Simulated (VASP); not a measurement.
Input of a VASP 6.6.1 run:

INCAR

```
ALGO = Fast
EDIFF = 1E-7
ENCUT = 520
GGA = RP
ISIF = 2
ISMEAR = -1
ISPIN = 2
IVDW = 12
LASPH = True
LCHARG = True
LELF = True
LORBIT = 11
LREAL = False
LVHAR = True
LWAVE = False
MAGMOM = 1 0
NBANDS = 21
NELM = 150
NUPDOWN = 1.0
PREC = Accurate
SIGMA = 0.1
```

KPOINTS

```
k-points
0
Gamma
  6 6 6
```

The input POSCAR:

```
GeSe
1.0
    0.0000000000      2.8084536552      2.8084536552
    2.8084536552      0.0000000000      2.8084536552
    2.8084536552      2.8084536552      0.0000000000
Se Ge
1 1
Direct
    0.5000550251      0.5235775207      0.4741212108
    0.0003429749      0.0235124793     -0.0260392108
```

Potentials or basis: VASP PAW PBE potentials, release 64 (Se, Ge_d).

Run with:

```bash
$ cat potpaw_PBE.64/Se/POTCAR potpaw_PBE.64/Ge_d/POTCAR > POTCAR
$ mpirun -np 1 vasp_std > vasp.out
```

Question: Predict the dispersion energy per atom.

Answer: -1.438 eV.

Question: What does it give for the pressure?

Answer: -11.0 GPa.

Forces in eV/Å, atoms in the order of the input:
```
Se  -0.001  0.001  0.001
Ge   0.001 -0.001 -0.001
```

Caveat: the PAW data sets were made with another functional, which shifts forces and pressure a little; the total moment is fixed, so each spin has its own Fermi level.

Timing: the RPBE+D3(BJ) single point behind this (2 atoms in its input) took 1.8 min (wall time) on one MPI rank of Intel Xeon Platinum 8488C (Sapphire Rapids). The host was shared, so the time is rough.
